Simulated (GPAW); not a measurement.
Runs of GPAW 26.7.0 on BN. It takes space group P6_3/mmc (No. 194, hexagonal). The conventional cell has a = 2.498 Å, b = 2.498 Å, c = 6.636 Å, α = 90.00°, β = 90.00°, γ = 120.00°. Around N (site symmetry -6m2) lie 3 B at 1.44 Å. B (site symmetry -6m2) is surrounded by 3 N at 1.44 Å. 

| task | level | potentials or basis | cell | k mesh | optimizer | fmax | max steps | target pressure | convergence | gap on the mesh (eV) | pressure (GPa) | largest force (eV/Å) |
| --- | --- | --- | --- | --- | --- | --- | --- | --- | --- | --- | --- | --- |
| relaxation of cell and atoms | PBEsol | PAW data sets generated in the run's folder for this functional, pw | relaxed to 10 GPa | 9 × 9 × 3 | BFGS | 0.02 eV/Å | 60 | 10 GPa | density=1e-05 forces=0.0001 | (a) | 10.0 | - |
| relaxation of cell and atoms | RPBE+D3 | the program's PAW data sets (release 1.2.1) made for this functional, pw | relaxed | 9 × 9 × 3 | LBFGS | 0.05 eV/Å | 100 | - | - | (c) | -0.7 | - |
| single point | TB-mBJ | GPAW PAW data sets for LDA (gpaw-data 1.2.1), pw | as given | 10 × 10 × 4 | - | - | - | - | - | 5.91 | - | - |
| relaxation of cell and atoms | PBEsol+D3(BJ) | PAW data sets generated in the run's folder for this functional, pw | relaxed | 9 × 9 × 3 | LBFGS | 0.02 eV/Å | 40 | - | - | 4.24 | 0.1 | 0.01 |
| band structure | LDA | the program's PAW data sets (release 1.2.1) made for this functional, pw | as given | 9 × 9 × 3 | - | - | - | - | - | 4.25 | (b) | - |
| single point | PBEsol | PAW data sets generated in the run's folder for this functional, pw | atoms moved at random, drawn with an rms of 0.05 Å | 12 × 12 × 4 | - | - | - | - | - | 4.12 | 1.7 | 1.39 |
| band structure | PBEint | PAW data sets generated in the run's folder for this functional, pw | as given | 9 × 9 × 3 | - | - | - | - | - | 4.38 | 3.5 | - |

Alike in all rows: no spin polarisation; cutoff (eV) 800; smearing fermi-dirac 0.05 eV.

Problem. Fill in the values left out.

Solution. (a) 4.13; (b) -3.7; (c) 4.49.

Caveats: the real-space grid changes only in steps as the cell moves (some runs); an odd mesh through Γ misses points on the zone boundary, where band edges often lie (some runs); the mesh misses the band edges, which the band path finds closer together (some runs); this functional lacks dispersion, which binds the layers, so the pressure and a relaxed spacing across them are unreliable (some runs); a model potential gives levels but no total energy (some runs); the PAW data sets were made with another functional, which shifts forces and pressure a little (some runs).

Runs at the PBE level aren't shown here.

Wall-clock times with 4 atoms in the input: PBEint band structure, 54 s; LDA band structure, 61 s; PBEsol+D3(BJ) cell relaxation, 73 s; RPBE+D3 cell relaxation, 86 s; TB-mBJ single point, 2.5 min; PBEsol cell relaxation, 2.9 min; PBEsol single point, 2.9 min. They ran on one thread of Arm Neoverse V1 or Arm Neoverse V2. Each time covers all that its run computed. The hosts were shared, so the times are rough.
